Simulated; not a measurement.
**Notes on GaTeCl**

```xyz
12
Lattice="5.8767 0.0000 0.0000 0.0000 14.5270 0.0000 0.0000 0.0000 4.0992" Properties=species:S:1:pos:R:3 pbc="T T T"
Ga    0.1222    4.5542    0.0000
Ga    5.7544    9.9728    0.0000
Ga    3.0606    2.7093    2.0496
Ga    2.8161   11.8177    2.0496
Cl    1.5491    6.2175    0.0000
Cl    4.3276    8.3094    0.0000
Cl    4.4874    1.0459    2.0496
Cl    1.3892   13.4810    2.0496
Te    1.4398    2.2706    0.0000
Te    4.4369   12.2564    0.0000
Te    4.3781    4.9929    2.0496
Te    1.4986    9.5341    2.0496
```

Single point with PBE, no spin polarisation. Cutoff 420 eV, PAW datasets, 5×2×6 Γ-centred k mesh, fermi-dirac filling (width 0.1 eV).

**Question.** Which element gives electrons and which takes them?

**Answer.** Bader charges in e: Ga +0.86, Te -0.27, Cl -0.59. In the mean Ga gives up most and Cl takes most.

**Question.** Which atom feels the largest force, and which way?

**Answer.** The largest is on Te9 (and as large on other atoms): 0.19 eV/Å, components (-0.09, -0.16, 0.00). It makes 122° with the line to a nearest neighbour, Ga1 at 2.64 Å.

**Question.** What is the band gap?

**Answer.** The gap is 2.23 eV, direct at the points sampled.

**Question.** Is the cell too large or too small?

**Answer.** The pressure is 1.9 GPa (compression positive), so with the atoms held at these fractions the cell would first expand.

Origin: a database entry at a rescaled volume. Caveats: no spin-orbit coupling, which can shift this gap by tenths of an eV.

Cost: the run behind this (12 atoms in its input) took 3.6 min (wall time) on one thread of Intel Xeon Platinum 8488C (Sapphire Rapids). Command: `dft run input.yaml --threads 1 --pin off --max-ram 2560MiB --backend cpu --events-out ev --progress --plain --runs-dir out`. The host was shared with other jobs. The program was a development build.
